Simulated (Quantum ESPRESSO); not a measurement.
Runs of Quantum ESPRESSO 7.5 on MnI2. It takes space group P-3m1 (No. 164, trigonal). The conventional cell has a = 4.160 Å, b = 4.160 Å, c = 6.820 Å, α = 90.00°, β = 90.00°, γ = 120.00°. I (site symmetry 3m) has 3 Mn at 2.95 Å as nearest neighbours. Mn (site symmetry -3m) has 6 I at 2.95 Å as nearest neighbours. 

```csv
task,level,potentials or basis,cell,k mesh,form of the LDA correlation,mesh quality,pressure (GPa),moment (μB),largest force (eV/Å)
dielectric tensor,LDA,GBRV 1.5 LDA,as given,"4 × 4 × 2, shifted",PZ81,coarse,(a),5.00,0.66
dielectric tensor,PBEsol,GBRV 1.5 PBEsol,as given,"2 × 2 × 2, shifted",-,coarse,0.0,5.00,0.58
dielectric tensor,BLYP,GBRV 1.5 PBE,as given,"4 × 4 × 2, shifted",-,coarse,2.0,5.00,0.21
dielectric tensor,PBEsol,GBRV 1.5 PBEsol,as given,"4 × 4 × 2, shifted",-,coarse,-2.4,5.00,0.53
phonons,LDA,GBRV 1.5 LDA,relaxed,"4 × 4 × 2, shifted",PZ81,coarse,0.0,5.00,-
dielectric tensor,PBEsol,GBRV 1.5 PBEsol,as given,"6 × 6 × 4, shifted",-,not flagged,-2.5,5.00,0.53
dielectric tensor,WC,GBRV 1.5 PBE,as given,"4 × 4 × 2, shifted",-,coarse,(b),5.00,(c)
```

Alike in all rows: spin collinear, ferromagnetic start; cutoff (eV) 612; smearing fermi-dirac 0.05 eV.

Task: Fill in the values left out.

Result: (a) -3.9; (b) -2.2; (c) 0.50.

Caveats: some runs use coarse meshes; the cell's inner coordinates are idealised or old, which leaves forces on the atoms (some runs); this functional lacks dispersion, which binds the layers, so the pressure and a relaxed spacing across them are unreliable (some runs); the potentials were made for another functional, which shifts forces and pressure (some runs); the cell is more than 3 GPa from zero pressure, which shifts response properties (some runs); the layers were relaxed without a dispersion term, so their spacing and the soft interlayer modes are unreliable (some runs).

Runs at the PBE level aren't shown here.

Run times: 7 timed runs behind this took 8 to 48 min of wall time each (median 15 min), on one thread of Intel Xeon at 2.5 GHz (Skylake/Cascade Lake). Among them: LDA phonon run, 48 min. The hosts were shared, so the times are rough.
